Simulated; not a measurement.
An input for TiSi

The cell (8 atoms) is TiSi in the coordinates of a database entry, unrelaxed (space group Pmm2). Forces or pressure are large there, so the entry is far from the computed equilibrium and may be faulty or of a sample under other conditions. Source: COD entry 1539473; it may be a high-temperature, high-pressure or metastable form.

The calculation used DFT, PBE, PAW, plane waves, scalar-relativistic (development build ahead of 0.2.0).

```yaml
crystal:
  lattice:
    - [3.618, 0.0, 0.0]
    - [0.0, 6.492, 0.0]
    - [0.0, 0.0, 4.973]
  atoms:
    - { symbol: Ti, position: [0.0, 0.5, 0.0] }
    - { symbol: Ti, position: [0.5, 0.5, 0.5] }
    - { symbol: Si, position: [0.0, 0.766, 0.625] }
    - { symbol: Si, position: [0.0, 0.234, 0.625] }
    - { symbol: Si, position: [0.5, 0.288, 0.078] }
    - { symbol: Si, position: [0.5, 0.712, 0.078] }
    - { symbol: Ti, position: [0.5, 0.0, 0.5] }
    - { symbol: Ti, position: [0.0, 0.0, 0.0] }
hamiltonian:
  xc: pbe
  pseudopotentials: { kind: paw }
basis:
  ecutwfc: 420
kpoints:
  mp_grid: { grid: [7, 4, 5] }
scf:
  occupations: { method: fermi_dirac, width: 0.1 }
  lower_state_search: "off"
  algorithm: density_mixing
  max_iter: 60
  mixing: { algorithm: broyden, ndim: 8, beta: 1.2 }
output:
  forces: true
  stress: true
```

The run was started with:
```sh
dft run input.yaml --threads 2 --pin off --max-ram 5120MiB --backend cpu --events-out ev --progress --plain --runs-dir out
```

Machine: 2 threads of Arm Neoverse V2, with other jobs on the host.

Q: Does the program run this input?

A: No, it refuses it: invalid value for `scf.mixing.beta`: must be finite and in (0, 1]; got 1.2

Q: What has to change?

A: The setting at fault is “Broyden, β 1.2, history 8”: with the default settings (MSR1 mixing, preconditioner Kerker) the same cell converges in 7 iterations, with no gap on the k-mesh. Changes that cure it: β lowered to 0.3 (10 iterations).
